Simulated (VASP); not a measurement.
## TbP: equation of state with PBE

Crystal: TbP.

```
Tb P
1.0
     0.00000    2.84400    2.84400
     2.84400    0.00000    2.84400
     2.84400    2.84400    0.00000
Tb P
1 1
Direct
  0.00000 0.00000 0.00000
  0.50000 0.50000 0.50000
```

```yaml
Program: VASP 6.6.1
Task: equation of state
Functional: PBE
Potentials_or_basis: VASP PAW PBE potentials, release 64 (Tb, P)
Cutoff: 520 eV
k_mesh: 8 × 8 × 8
Occupations: fermi-dirac, width 0.05 eV
Spin: collinear spin, ferromagnetic start
Starting_moments: "[6.0, 0.0] μB"
Further_INCAR_settings: ALGO = Normal; EDIFF = 1e-07; NBANDS = 23
```

* Equilibrium volume: 23.18 Å³/atom (rough: see the caveat)
* Bulk modulus: 341 GPa (rough)

Energy against volume, from the lowest point:
| volume (Å³/atom) | energy (meV/atom) |
| --- | --- |
| 21.623 | 23.62 |
| 22.083 | 10.80 |
| 22.543 | 3.06 |
| 23.003 | 0.00 |
| 23.463 | 1.25 |
| 23.923 | 6.45 |
| 24.383 | 90.79 |

All runs of the series together: 43 min on 1 thread of Intel(R) Xeon(R) Platinum 8488C (Sapphire Rapids) (shared host).

Caveat: the fit is doubtful: noisy points or a state that changes with volume; the magnetic or orbital state may not be the lowest; without U or exact exchange the f levels are misplaced, which can close gaps and shift moments and volumes. The state reached can hang on the start; a lower one may exist.
